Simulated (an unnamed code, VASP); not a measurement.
This is a calculation of TlCl for the unnamed code.

File input.yaml:

```yaml
crystal:
  lattice:
    - [0.0, 3.2195507644, 3.2195507644]
    - [3.2195507644, 0.0, 3.2195507644]
    - [3.2195507644, 3.2195507644, 0.0]
  atoms:
    - { symbol: Tl, position: [0.0, 0.0, 0.0] }
    - { symbol: Cl, position: [0.5, 0.5, 0.5] }
hamiltonian:
  xc: pbe
  pseudopotentials: { kind: paw }
kpoints:
  mp_grid: { grid: [7, 7, 7] }
scf:
  occupations: { method: fermi_dirac, width: 0.05 }
output:
  forces: true
  stress: true
  eigenvalues: true
```

Potentials or basis: unnamed-code PAW.

The run is started by

```sh
$ dft run input.yaml --threads 2 --pin off --max-ram 5120MiB --backend cpu --events-out ev --progress --plain --runs-dir out
```

Task: Set up the same calculation for VASP 6.6.1. Potentials there: VASP PAW PBE potentials, release 64 (Tl_d, Cl).

Result: As run (the cutoff follows the program's own potentials):

INCAR

```
ALGO     = Normal         # electronic algorithm
EDIFF    = 1E-7           # SCF threshold, eV
ENCUT    = 520            # plane-wave cutoff, eV
GGA      = PE             # functional
ISIF     = 2              # what is computed and relaxed
ISMEAR   = -1             # smearing method
LASPH    = T              # aspherical terms in the spheres
LCHARG   = F              # write CHGCAR
LREAL    = F              # projectors in reciprocal space
LWAVE    = F              # write WAVECAR
NBANDS   = 17             # bands
NELM     = 80             # most SCF steps
PREC     = Accurate       # precision mode
SIGMA    = 0.05           # smearing width, eV
```

Contents of KPOINTS:

```
k-points
0
Gamma
  7 7 7
```

Contents of POSCAR:

```
TlCl
1.0
    0.0000000000      3.2195507644      3.2195507644
    3.2195507644      0.0000000000      3.2195507644
    3.2195507644      3.2195507644      0.0000000000
Tl Cl
1 1
Direct
    0.0000000000      0.0000000000      0.0000000000
    0.5000000000      0.5000000000      0.5000000000
```

Potentials or basis: VASP PAW PBE potentials, release 64 (Tl_d, Cl).

Run with:

```console
$ cat potpaw_PBE.64/Tl_d/POTCAR potpaw_PBE.64/Cl/POTCAR > POTCAR
$ mpirun -np 1 vasp_std > vasp.out
```

Both were run:

|  | VASP | unnamed code | unnamed code less VASP |
| --- | --- | --- | --- |
| gap on the k mesh at the Fermi level (eV) | 2.72 | 2.72 | -0.007 |
| least direct gap on the mesh (eV) | 2.72 | 2.72 | -0.007 |
| pressure (GPa) | 0.8 | 0.9 | +0.06 |

Caveats: spin-orbit coupling is left out, which as a rule narrows the gap of such compounds by several tenths of an eV; an odd mesh through Γ misses points on the zone boundary, where band edges often lie (VASP); odd divisions of the mesh miss points on the zone boundary, where band edges often lie, so the gap on the mesh can be too wide (unnamed code). Expect the measured gap to be larger: semilocal functionals such as PBE lack the derivative discontinuity.

Run times:

- unnamed code: 0.71 s of wall time on 2 threads of an Arm Neoverse V1, started by `dft run input.yaml --threads 2 --pin off --max-ram 5120MiB --backend cpu --events-out ev --progress --plain --runs-dir out`.

Each time is that of a single run on a shared host, so it is rough. A run may also have computed things that aren't shown. The unnamed code was a development build.
